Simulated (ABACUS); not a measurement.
The system is LuSb.

```
Lu Sb
1.0
     0.00000    3.03933    3.03933
     3.03933    0.00000    3.03933
     3.03933    3.03933    0.00000
Lu Sb
1 1
Cartesian
  0.0000 0.0000 0.0000
  3.0393 3.0393 3.0393
```

The cell is a database's computed one.

* Program: ABACUS 3.10.1
* Task: single point
* Functional: PBE
* Potentials or basis: PseudoDojo NC SR 0.4.1 PBE standard
* Cutoff: 1361 eV
* Density cutoff: 5442 eV
* Basis: plane waves
* k mesh: 8 × 8 × 8
* Occupations: fermi-dirac, width 0.05 eV
* Spin: no spin polarisation

On this cell: largest force zero by symmetry; band gap on the k mesh none (metal or under the smearing width).

The same run follows on a disturbed copy (atoms moved at random, drawn with an rms of 0.05 Å):

```
Lu Sb
1.0
     0.00000    3.03933    3.03933
     3.03933    0.00000    3.03933
     3.03933    3.03933    0.00000
Lu Sb
1 1
Direct
  0.00098 0.99468 0.00556
  0.49216 0.50005 0.50935
```

Question: What does the disturbed cell give?

Answer: The energy (extrapolated to zero smearing) moves by +1.4 meV/atom; largest force 0.171 eV/Å; band gap on the k mesh none (metal or under the smearing width).

Forces on the atoms (eV/Å):
```
Lu   0.137 -0.084 -0.060
Sb  -0.137  0.084  0.060
```

Timing: of two timed runs behind this (PBE single point; inputs of 2 atoms), the shorter took 18 s of wall time and the longer 3 min, on 4 MPI ranks of Intel Xeon Platinum 8559C (Emerald Rapids). Launch command: `OMP_NUM_THREADS=1 mpirun -np 4 abacus > log`. The hosts were shared, so the times are rough.
